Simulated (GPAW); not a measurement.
# ZnS (F-43m) in GPAW: further runs, part 2 of 2

GPAW 26.7.0. The steps go on from the part before.

### Step 3. Band structure, r2SCAN

File run.py:

```python
from ase.dft.bandgap import bandgap
from ase.io import read, write
from ase.units import GPa
from gpaw import GPAW, PW

atoms = read('POSCAR')

calc = GPAW(mode=PW(600),
            xc='MGGA_X_R2SCAN+MGGA_C_R2SCAN',
            kpts={'size': (9, 9, 9), 'gamma': True},
            occupations={'name': 'fermi-dirac', 'width': 0.05},
            nbands=18,
            convergence={'density': 1e-05, 'energy': 1e-05},
            maxiter=150,
            txt='gpaw.txt')
atoms.calc = calc
energy = atoms.get_potential_energy()
forces = atoms.get_forces()
stress = atoms.get_stress()
calc.write('gs.gpw')
write('result.traj', atoms)
print(f'Energy: {energy:.6f} eV')
print('Forces (eV/A):')
print(forces.round(4))
print('Stress (GPa):', (stress / GPa).round(3))
print('Fermi level:', round(calc.get_fermi_level(), 4), 'eV')
print(f'Gap: {bandgap(calc)[0]:.4f} eV, direct: {bandgap(calc, direct=True)[0]:.4f} eV')

path = atoms.cell.bandpath('GXWKGLUWLK,UX', npoints=80, eps=1e-4)
bs_calc = calc.fixed_density(kpts=path, symmetry='off', nbands=28,
                             convergence={'bands': 'CBM+6.0', 'eigenstates': 1e-6}, txt='bands.txt')
bs = bs_calc.band_structure()
bs.write('bs.json')
print(f'Gap on the path: {bandgap(bs_calc)[0]:.4f} eV')
```

File POSCAR:

```
ZnS
1.0
    0.0000000000      2.7020000000      2.7020000000
    2.7020000000      0.0000000000      2.7020000000
    2.7020000000      2.7020000000      0.0000000000
Zn S
1 1
Direct
    0.7500000000      0.7500000000      0.7500000000
    0.0000000000      0.0000000000      0.0000000000
```

Potentials or basis: GPAW PAW data sets (gpaw-data 1.2.1), pw.

The run is started by

```
> OMP_NUM_THREADS=1 python run.py
```

gpaw.txt:

```text
__  _  _
 | _ |_)|_||  |
 |__||  | ||/\| - 26.7.0

Input parameters:
  mode=PW(ecut=600.0),
  convergence={'density': 1e-05, 'energy': 1e-05},
  kpts=MonkhorstPack(size=(9, 9, 9), gamma=True),
  maxiter=150,
  nbands=18,
  occupations=Occupations(name='fermi-dirac', width=0.05),
  xc=XC(name='MGGA_X_R2SCAN+MGGA_C_R2SCAN')

Diagonalizing LCAO Hamiltonian
Converting LCAO to pw mode

                    Zn

       S

Atoms  # Å, Bohr magnetons
|   | symbol |        x |        y |        z |    initial magnetic moments |
|---|--------|----------|----------|----------|-----------------------------|
| 0 |     Zn | 4.053000 | 4.053000 | 4.053000 | ( 0.0000,  0.0000,  0.0000) |
| 1 |      S | 0.000000 | 0.000000 | 0.000000 | ( 0.0000,  0.0000,  0.0000) |

Unit cell  # Å
| periodic |        x |        y |        z |  lengths |    angles |
|----------|----------|----------|----------|----------|-----------|
|      yes | 0.000000 | 2.702000 | 2.702000 | 3.821205 | 60.000000 |
|      yes | 2.702000 | 0.000000 | 2.702000 | 3.821205 | 60.000000 |
|      yes | 2.702000 | 2.702000 | 0.000000 | 3.821205 | 60.000000 |

Number of symmetries: 24
Symmetry operations  # r_c * U_cc + t_c -> r_c
|    | kind |            matrix            |
|----|------|------------------------------|
|  0 |  E   |  1, 0, 0,  0, 1, 0,  0, 0, 1 |
|  1 |  σ   |  1, 0, 0,  0, 0, 1,  0, 1, 0 |
|  2 |  σ   |  1, 0,-1,  0, 1,-1,  0, 0,-1 |
|  3 |  C3  |  1, 0,-1,  0, 0,-1,  0, 1,-1 |
|  4 |  C3  |  1,-1, 0,  0,-1, 1,  0,-1, 0 |
|  5 |  σ   |  1,-1, 0,  0,-1, 0,  0,-1, 1 |
|  6 |  σ   |  0, 1, 0,  1, 0, 0,  0, 0, 1 |
|  7 |  C3  |  0, 1, 0,  0, 0, 1,  1, 0, 0 |
|  8 |  C2  |  0, 1,-1,  1, 0,-1,  0, 0,-1 |
|  9 |  S4  |  0, 1,-1,  0, 0,-1,  1, 0,-1 |
| 10 |  C3  |  0, 0, 1,  1, 0, 0,  0, 1, 0 |
| 11 |  σ   |  0, 0, 1,  0, 1, 0,  1, 0, 0 |
| 12 |  S4  |  0, 0,-1,  1, 0,-1,  0, 1,-1 |
| 13 |  C3  |  0, 0,-1,  0, 1,-1,  1, 0,-1 |
| 14 |  S4  |  0,-1, 1,  1,-1, 0,  0,-1, 0 |
| 15 |  C2  |  0,-1, 1,  0,-1, 0,  1,-1, 0 |
| 16 |  C3  |  0,-1, 0,  1,-1, 0,  0,-1, 1 |
| 17 |  S4  |  0,-1, 0,  0,-1, 1,  1,-1, 0 |
| 18 |  S4  | -1, 1, 0, -1, 0, 1, -1, 0, 0 |
| 19 |  C3  | -1, 1, 0, -1, 0, 0, -1, 0, 1 |
| 20 |  C3  | -1, 0, 1, -1, 1, 0, -1, 0, 0 |
| 21 |  S4  | -1, 0, 1, -1, 0, 0, -1, 1, 0 |
| 22 |  σ   | -1, 0, 0, -1, 1, 0, -1, 0, 1 |
| 23 |  C2  | -1, 0, 0, -1, 0, 1, -1, 1, 0 |

BZ-sampling:
  Number of BZ points: 729
  Number of IBZ points: 35

  Monkhorst-Pack size: [9, 9, 9]
  Monkhorst-Pack shift: [0, 0, 0]

K-points  # in reciprocal-cell coordinates
|     |                                coordinates |     weight |
|-----|--------------------------------------------|------------|
|   0 | (  0.00000000,   0.00000000,   0.00000000) | 0.00137174 |
|   1 | (  0.11111111,   0.11111111,   0.00000000) | 0.00823045 |
|   2 | (  0.11111111,   0.11111111,   0.11111111) | 0.01097394 |
|   3 | (  0.22222222,   0.11111111,   0.11111111) | 0.01646091 |
|   4 | (  0.22222222,   0.22222222,   0.00000000) | 0.00823045 |
|   5 | (  0.22222222,   0.22222222,   0.11111111) | 0.03292181 |
|   6 | (  0.22222222,   0.22222222,   0.22222222) | 0.01097394 |
|   7 | (  0.33333333,   0.22222222,   0.11111111) | 0.03292181 |
|   8 | (  0.33333333,   0.22222222,   0.22222222) | 0.03292181 |
|   9 | (  0.33333333,   0.33333333,  -0.33333333) | 0.01646091 |
| ... |                                            |            |
|  34 | (  0.44444444,   0.44444444,   0.44444444) | 0.01097394 |

Plane wave coefficients: 1363
Cutoff: 600.0 eV

Spin-components: 1 (collinear spins)
Bands:           18
Projectors:      11
Spin-degeneracy: 2
Datatype:        complex128

Parallelization:
  kpt:    1
  domain: 1
  band:   1

Density:
  Valence electrons: 18.0
  Components: 1
  Grid points: [24 24 24]
  Charge: 0.0  # |e|

Potential:
  Grid points: [24 24 24]

species:
  Zn:
    name:    Zinc
    Z:       30.0
    valence: 12
    core:    18
    charge:  0.0  # [|e|]
    compensation charges:
      type: gauss
      rc: 0.37  # [Å]
      lmax: 2
    cutoffs:
      filter: 2.14  # [Å]
      core: 2.28  # [Å]
    projectors
    | kind |    occ | energy [eV] | rcut [Å] |
    |------|--------|-------------|----------|
    |   4s |  2.000 |      -5.977 |    1.286 |
    |   4p |  0.000 |      -1.117 |    1.270 |
    |   3d | 10.000 |     -10.142 |    1.180 |
    |    s |        |      21.234 |    1.286 |
    |    p |        |      26.095 |    1.270 |
    |    d |        |      17.070 |    1.180 |

    Using partial waves for Zn as LCAO basis

  S:
    name:    Sulfur
    Z:       16.0
    valence: 6
    core:    10
    charge:  0.0  # [|e|]
    compensation charges:
      type: gauss
      rc: 0.24  # [Å]
      lmax: 2
    cutoffs:
      filter: 1.77  # [Å]
      core: 1.66  # [Å]
    projectors
    | kind |    occ | energy [eV] | rcut [Å] |
    |------|--------|-------------|----------|
    |   3s |  2.000 |     -17.254 |    0.974 |
    |   3p |  4.000 |      -7.008 |    0.979 |
    |    s |        |       9.957 |    0.974 |
    |    p |        |      20.203 |    0.979 |
    |    d |        |       0.000 |    0.900 |

    Using partial waves for S as LCAO basis

Reference energy: -59718.946550  # eV

eigensolver:
  PPCG
  Converge bands: occupied
  niter=2

density mixing:
  MSR1-Mixer
  Pratt-step length: 0.05
  Maximum mixing coefficient: 0.75
  Old densities: 10
  SVD Regularization: 0.005
  Good broyden scale: 1.0
  Trust region scale: 1.0
  Backstep threshold: 4.0
  History deletion threshold: 6.0
  Fourier metric: weight=20.0, sigma=0.015

occupation numbers:
  Fermi-Dirac:
    width: 0.0500  # eV

poisson solver:
  ecut: 4800.0  # eV

xc functional:
  name: MGGA_X_R2SCAN+MGGA_C_R2SCAN with 2 nearest neighbor stencil

convergence criteria:
- Maximum integral of absolute [dens]ity change: 1e-05 electrons / valence electron
- Maximum [total energy] change in last 3 cyles: 1e-05 eV / valence electron
- Maximum integral of absolute [eigenst]ate change: 4e-08 eV^2 / valence electron
maximum number of iterations: 150

SCF iterations
|iter     | |      energy | eigst |  dens |
|---------|-|-------------|-------|-------|
|iter:   1| |  -20.043742 | -0.10 |       |
|iter:   2| |  -17.777088 | -1.00 | -1.25 |
|iter:   3| |-5239062.704102 | +6.07 | -1.22 |
|iter:   4| |   -9.470707 | +2.10 | +2.19 |
|iter:   5| |  -17.728729 | +0.60 | -0.58 |
|iter:   6| |  -17.695473 | -1.12 | -1.73 |
|iter:   7| |  -17.688404 | -2.84 | -1.92 |
|iter:   8| |  -17.686910 | -3.74 | -2.37 |
|iter:   9| |  -17.686906 | -4.58 | -2.79 |
|iter:  10| |  -17.686889c| -4.85 | -3.20 |
|iter:  11| |  -17.686886c| -7.00 | -3.74 |
|iter:  12| |  -17.686885c| -7.57c| -4.12 |
|iter:  13| |  -17.686886c| -8.74c| -5.04c|

Converged in 13 steps
Energy contributions relative to reference atoms: (reference = -59718.946550)

Energy contributions:
  Kinetic:          19.325562
  Coulomb:         -16.449627
  Zero:             -0.095823
  External:          0.000000
  Xc:              -20.466998
  Entropy:          -0.000000
  Spinorbit:         0.000000
  ----------------------------
  Free energy:     -17.686886
  Extrapolated:    -17.686886

dipole moment: (-14.565695, -14.565695, -14.565695)  # |e|*Ang

Fermi level: 5.282
Eigenvalues  # (at kpt = [0.000, 0.000, 0.000])
| band index |      eig [eV] | occ [0-2] |
|------------|---------------|-----------|
|          0 |       -10.208 |     2.000 |
|          1 |        -2.982 |     2.000 |
|          2 |        -2.982 |     2.000 |
|          3 |        -2.982 |     2.000 |
|          4 |        -2.430 |     2.000 |
|          5 |        -2.430 |     2.000 |
[... 10 lines left out ...]
|         16 |        18.751 |     0.000 |
|         17 |        18.751 |     0.000 |

Gap: 2.667 eV
Transition (v -> c):
  (s=0, k=0, n=8, [0.00, 0.00, 0.00]) -> (s=0, k=0, n=9, [0.00, 0.00, 0.00])
No difference between direct/indirect transitions

Forces  # eV/Ang
|        x |       y |       z |
|----------|---------|---------|
| -0.00000 | 0.00000 | 0.00000 |  # Zn   0
|  0.00000 | 0.00000 | 0.00000 |  # S    1

Stress tensor  # eV/Ang^3
|        x |        y |        z |
|----------|----------|----------|
| 0.006937 | 0.000000 | 0.000000 |
| 0.000000 | 0.006937 | 0.000000 |
| 0.000000 | 0.000000 | 0.006937 |

# Writing to gs.gpw (mode='')
```

What came out:

```yaml
Free_energy: -17.6869 eV
Pressure: -1.1 GPa
Band_gap_on_the_k_mesh: 2.67 eV, direct
Band_gap_along_the_path: 2.67 eV, direct
```

Levels at the corners of the path, in eV from the valence-band top:
```
point  band 7  band 8  band 9  band 10  band 11  band 12
    Γ    0.00    0.00    0.00     2.67     6.86     6.86
    X   -4.61   -2.29   -2.29     3.72     4.47    11.75
    W   -4.65   -2.82   -2.79     6.04     6.59     8.45
    K   -4.68   -3.19   -1.86     4.50     6.42     9.93
    Γ    0.00    0.00    0.00     2.67     6.86     6.86
    L   -5.41   -0.89   -0.89     3.81     7.36     7.36
    U   -4.68   -3.19   -1.86     4.50     6.42     9.93
    W   -4.65   -2.82   -2.79     6.04     6.59     8.45
    L   -5.41   -0.89   -0.89     3.81     7.36     7.36
    K   -4.68   -3.19   -1.86     4.50     6.42     9.93
    U   -4.68   -3.19   -1.86     4.50     6.42     9.93
    X   -4.61   -2.29   -2.29     3.72     4.47    11.75
```

Caveat: the PAW data sets were made with another functional, which shifts forces and pressure a little.

### Step 4. Band structure, PBEsol

run.py, as its differences from that of step 3:

```diff
@@ -3,3 +3,5 @@
 from ase.units import GPa
-from gpaw import GPAW, PW
+from gpaw import GPAW, PW, setup_paths
+
+setup_paths.insert(0, '.')
 
@@ -8,5 +10,5 @@
 calc = GPAW(mode=PW(600),
-            xc='MGGA_X_R2SCAN+MGGA_C_R2SCAN',
+            xc='PBEsol',
             kpts={'size': (9, 9, 9), 'gamma': True},
-            occupations={'name': 'fermi-dirac', 'width': 0.05},
+            occupations={'name': 'methfessel-paxton', 'order': 0, 'width': 0.01},
             nbands=18,
@@ -28,3 +30,3 @@
 
-path = atoms.cell.bandpath('GXWKGLUWLK,UX', npoints=80, eps=1e-4)
+path = atoms.cell.bandpath('GXWKGLUWLK,UX', npoints=60, eps=1e-4)
 bs_calc = calc.fixed_density(kpts=path, symmetry='off', nbands=28,
```

POSCAR is that of step 3.

Potentials or basis: PAW data sets generated in the run's folder for this functional, pw.

The run is started by

```
> gpaw-setup -f PBEsol S Zn
> OMP_NUM_THREADS=1 python run.py
```

It converged, with:

```yaml
Free_energy: -7.6554 eV
Pressure: -2.0 GPa
Band_gap_on_the_k_mesh: 1.97 eV, direct
Band_gap_along_the_path: 1.97 eV, direct
```

Levels at the corners of the path, in eV from the valence-band top:
| point | band 5 | band 6 | band 7 | band 8 | band 9 | band 10 | band 11 | band 12 | band 13 |
| --- | --- | --- | --- | --- | --- | --- | --- | --- | --- |
| Γ | -5.86 | -5.86 | 0.00 | 0.00 | 0.00 | 1.97 | 6.27 | 6.27 | 6.27 |
| X | -5.79 | -5.65 | -4.60 | -2.25 | -2.25 | 3.23 | 3.96 | 10.81 | 11.84 |
| W | -5.90 | -5.46 | -4.63 | -2.80 | -2.76 | 5.55 | 5.98 | 7.72 | 8.04 |
| K | -5.83 | -5.51 | -4.66 | -3.16 | -1.83 | 3.98 | 5.86 | 9.21 | 9.65 |
| Γ | -5.86 | -5.86 | 0.00 | 0.00 | 0.00 | 1.97 | 6.27 | 6.27 | 6.27 |
| L | -5.83 | -5.66 | -5.35 | -0.87 | -0.87 | 3.19 | 6.79 | 6.79 | 8.69 |
| U | -5.83 | -5.51 | -4.66 | -3.16 | -1.83 | 3.98 | 5.86 | 9.21 | 9.65 |
| W | -5.90 | -5.46 | -4.63 | -2.80 | -2.76 | 5.55 | 5.98 | 7.72 | 8.04 |
| L | -5.83 | -5.66 | -5.35 | -0.87 | -0.87 | 3.19 | 6.79 | 6.79 | 8.69 |
| K | -5.83 | -5.51 | -4.66 | -3.16 | -1.83 | 3.98 | 5.86 | 9.21 | 9.65 |
| U | -5.83 | -5.51 | -4.66 | -3.16 | -1.83 | 3.98 | 5.86 | 9.21 | 9.65 |
| X | -5.79 | -5.65 | -4.60 | -2.25 | -2.25 | 3.23 | 3.96 | 10.81 | 11.84 |

### Step 5. Summary

| task | level | potentials or basis | k mesh | smearing | band path | band points | gap on the mesh (eV) | pressure (GPa) |
| --- | --- | --- | --- | --- | --- | --- | --- | --- |
| equation of state | mBEEF | GPAW PAW data sets (gpaw-data 1.2.1), pw | 7 × 7 × 7 | fermi-dirac 0.05 eV | - | - | - | - |
| band structure | r2SCAN | GPAW PAW data sets (gpaw-data 1.2.1), pw | 9 × 9 × 9 | fermi-dirac 0.05 eV | GXWKGLUWLK,UX | 80 | 2.67 | -1.1 |
| band structure | PBEsol | PAW data sets generated in the run's folder for this functional, pw | 9 × 9 × 9 | gaussian 0.01 eV | GXWKGLUWLK,UX | 60 | 1.97 | -2.0 |

Alike in all rows: no spin polarisation; cell as given; cutoff (eV) 600.

Caveats: the PAW data sets were made with another functional, which shifts forces and pressure a little (some runs).

Absolute energies hang on the potentials; compare differences alone.

### Step 6. Comparison with measurements

Step 3. A measured gap of ZnS is 3.85 eV (direct; 19 K; quoted in “Electronic, vibrational, and thermodynamic properties of ZnS (zincblende and rocksalt structure)”, 2009, arxiv:0911.5022); the calculated 2.67 eV misses it by -1.18 eV. The value is that of r2SCAN, without temperature or zero-point motion.

Step 4. Measured gap of ZnS: 3.85 eV (direct; 19 K; quoted in “Electronic, vibrational, and thermodynamic properties of ZnS (zincblende and rocksalt structure)”, 2009, arxiv:0911.5022). This calculation gives 1.97 eV (-1.88 eV). The value is that of PBEsol, without temperature or zero-point motion. Semilocal functionals fall short of measured gaps as a rule.
